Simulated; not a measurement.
# Straining YSi2Ir2

All numbers below come from DFT PBEsol, scalar-relativistic, plane waves, PAW. (420 eV cutoff, 10×10×4 k-mesh, Gaussian smearing of 0.10 eV, no spin polarisation)

Starting point, cell and atoms relaxed:

```
CELL_PARAMETERS angstrom
4.03732 0.00000 0.00000
0.00000 4.03732 0.00000
0.00000 0.00000 9.90900
ATOMIC_POSITIONS crystal
Y 0.00000 0.00000 0.00000
Y 0.50000 0.50000 0.50000
Si 0.00000 0.00000 0.37874
Si 0.50000 0.50000 0.12126
Si 0.50000 0.50000 0.87874
Si 0.00000 0.00000 0.62126
Ir 0.00000 0.50000 0.25000
Ir 0.50000 0.00000 0.25000
Ir 0.50000 0.00000 0.75000
Ir 0.00000 0.50000 0.75000
```

Deformation: c alone is stretched, the rest of the cell is held and the atoms relax, all within the symmetry that the strain leaves. Energies are extrapolated to zero smearing. On this cell's mesh the reference holds a stress of up to 0.23 GPa.

Spin–orbit coupling is left out, which can shift energies with elements as heavy as these.

```csv
strain (%),ΔE (meV/atom),a (Å),b (Å),c (Å)
-6.0,67.2,4.037,4.037,9.314
-4.0,28.1,4.037,4.037,9.513
-2.0,6.4,4.037,4.037,9.711
+0.0,0.0,4.037,4.037,9.909
+2.0,6.5,4.037,4.037,10.107
+4.0,23.7,4.037,4.037,10.305
+6.0,49.4,4.037,4.037,10.504
```

Q: What stiffness (1/V) d²E/dε² at zero strain does a cubic fit over all points give?

A: A cubic fit gives (1/V) d²E/dε² = 321 GPa at zero strain (the elastic constant along c at held a and b).

Wall times with 10 atoms in the input, where recorded: PBEsol single point, 38 s on one thread of Arm Neoverse V2; PBEsol relaxation (6 runs), 76 s to 3 min each on one thread of Arm Neoverse V1. The times give a sense of scale, and aren't a controlled comparison. The hosts were shared, so the times are rough. The program was a development build.
